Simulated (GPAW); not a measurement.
Write an ASE script for GPAW 26.7.0 that does the following.

```
Task                : single point
Functional          : PBEsol
Potentials or basis : PAW data sets generated in the run's folder for this functional
Cutoff              : 800 eV
Basis               : pw
k mesh              : 3 × 6 × 6
Occupations         : fermi-dirac, width 0.05 eV
Spin                : collinear spin, antiferromagnetic start
Starting moments    : [0.0, 0.0, 4.5, -4.5, 0.0, 0.0, 0.0, 0.0, 0.0, 0.0] μB
Maxiter             : 150
```

FePbO3:

```xyz
10
Lattice="7.8951 0.0000 0.0000 0.0000 3.9475 0.0000 0.0000 0.0000 3.9475" Properties=species:S:1:pos:R:3 pbc="T T T"
Pb    0.0000    0.0000    0.0000
Pb    3.9475    0.0000    0.0000
Fe    1.9738    1.9738    1.9738
Fe    5.9213    1.9738    1.9738
O     0.0000    1.9738    1.9738
O     3.9475    1.9738    1.9738
O     1.9738    0.0000    1.9738
O     5.9213    0.0000    1.9738
O     1.9738    1.9738    0.0000
O     5.9213    1.9738    0.0000
```

Measurements of this composition are mostly on another form, of space group No. 63.

The input as run:

run.py

```python
from ase import Atoms
from ase.dft.bandgap import bandgap
from ase.io import write
from ase.units import GPa
from gpaw import GPAW, PW, setup_paths

setup_paths.insert(0, '.')

atoms = Atoms(['Pb', 'Pb', 'Fe', 'Fe', 'O', 'O', 'O', 'O', 'O', 'O'],
              cell=[[7.895088, 0.0, 0.0],
                    [0.0, 3.947544, 0.0],
                    [0.0, 0.0, 3.947544]],
              scaled_positions=[[0.0, 0.0, 0.0],
                                [0.5, 0.0, 0.0],
                                [0.25, 0.5, 0.5],
                                [0.75, 0.5, 0.5],
                                [0.0, 0.5, 0.5],
                                [0.5, 0.5, 0.5],
                                [0.25, 0.0, 0.5],
                                [0.75, 0.0, 0.5],
                                [0.25, 0.5, 0.0],
                                [0.75, 0.5, 0.0]],
              pbc=True)
atoms.set_initial_magnetic_moments([0.0, 0.0, 4.5, -4.5, 0.0, 0.0, 0.0, 0.0, 0.0, 0.0])

calc = GPAW(mode=PW(800),
            xc='PBEsol',
            kpts={'size': (3, 6, 6), 'gamma': True},
            occupations={'name': 'fermi-dirac', 'width': 0.05},
            nbands=67,
            convergence={'density': 1e-05, 'energy': 1e-05},
            maxiter=150,
            txt='gpaw.txt')
atoms.calc = calc
energy = atoms.get_potential_energy()
forces = atoms.get_forces()
stress = atoms.get_stress()
calc.write('gs.gpw')
write('result.traj', atoms)
print(f'Energy: {energy:.6f} eV')
print('Forces (eV/A):')
print(forces.round(4))
print('Stress (GPa):', (stress / GPa).round(3))
print('Moments:', calc.get_magnetic_moments().round(3))
print('Fermi level:', round(calc.get_fermi_level(), 4), 'eV')
print(f'Gap: {bandgap(calc)[0]:.4f} eV, direct: {bandgap(calc, direct=True)[0]:.4f} eV')
```

Potentials or basis: PAW data sets generated in the run's folder for this functional, pw.

Launch:

```console
$ gpaw-setup -f PBEsol Fe O Pb
$ OMP_NUM_THREADS=1 python run.py
```

Results of the run:

```
Pressure               : -11.9 GPa
Band gap on the k mesh : none (metal or under the smearing width)
Net moment             : 0.00 μB per cell
Site moments           : Pb -0.00; Fe +3.02, -3.02; O +0.00, +0.11, -0.11 μB
```

Caveat: semilocal functionals often make such compounds metallic where correlation or magnetic order opens a gap, which also shifts bond lengths.

Wall time 10 min on 1 thread of Arm Neoverse V1, on a shared host, peak memory 0.56 GiB.
